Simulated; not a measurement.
# Strain response of HfGeS

Level of theory: DFT PBEsol, scalar-relativistic, plane waves, PAW. (420 eV cutoff, 10×10×6 k-mesh, Gaussian smearing of 0.10 eV, no spin polarisation)

The relaxed crystal:

```
Hf Ge S
1.0
     3.58481    0.00000    0.00000
     0.00000    3.58481    0.00000
     0.00000    0.00000    7.89885
Hf Ge S
2 2 2
Direct
  0.00000 0.50000 0.27544
  0.50000 0.00000 0.72456
  0.00000 0.00000 0.00000
  0.50000 0.50000 0.00000
  0.00000 0.50000 0.61884
  0.50000 0.00000 0.38116
```

Deformation: biaxial strain in the a-b plane, with the length and tilt of c and the atoms relaxed, all within the symmetry that the strain leaves. Energies are extrapolated to zero smearing.

Spin–orbit coupling is left out, which can shift energies with elements as heavy as these.

```
strain (%)  ΔE (meV/atom) a (Å) b (Å) c (Å)
      -3.0           29.1  3.477  3.477  8.057
      -2.0           12.6  3.513  3.513  7.997
      -1.0            3.1  3.549  3.549  7.946
      +0.0            0.0  3.585  3.585  7.899
      +1.0            3.0  3.621  3.621  7.857
      +2.0           11.6  3.656  3.656  7.816
      +3.0           25.2  3.692  3.692  7.778
```

(1) What stiffness (1/V) d²E/dε² at zero strain does a cubic fit over all points give?

(2) How does the free axis c answer a small strain?

Answers

(1) A cubic fit gives (1/V) d²E/dε² = 572 GPa at zero strain (twice the biaxial modulus).

(2) Between the innermost points its strain is -0.56 times the applied one.

Wall times with 6 atoms in the input, where recorded: PBEsol single point, 29 s on one thread of Arm Neoverse V1; PBEsol cell relaxation (6 runs), 77 s to 1.8 min each on one thread of Intel Xeon Platinum 8488C (Sapphire Rapids). Launch command: `dft run input.yaml --threads 1 --pin off --max-ram 2560MiB --backend cpu --events-out ev --progress --plain --runs-dir out`. Each time covers all that its run computed. The hosts were shared, so the times are rough. The program was a development build.
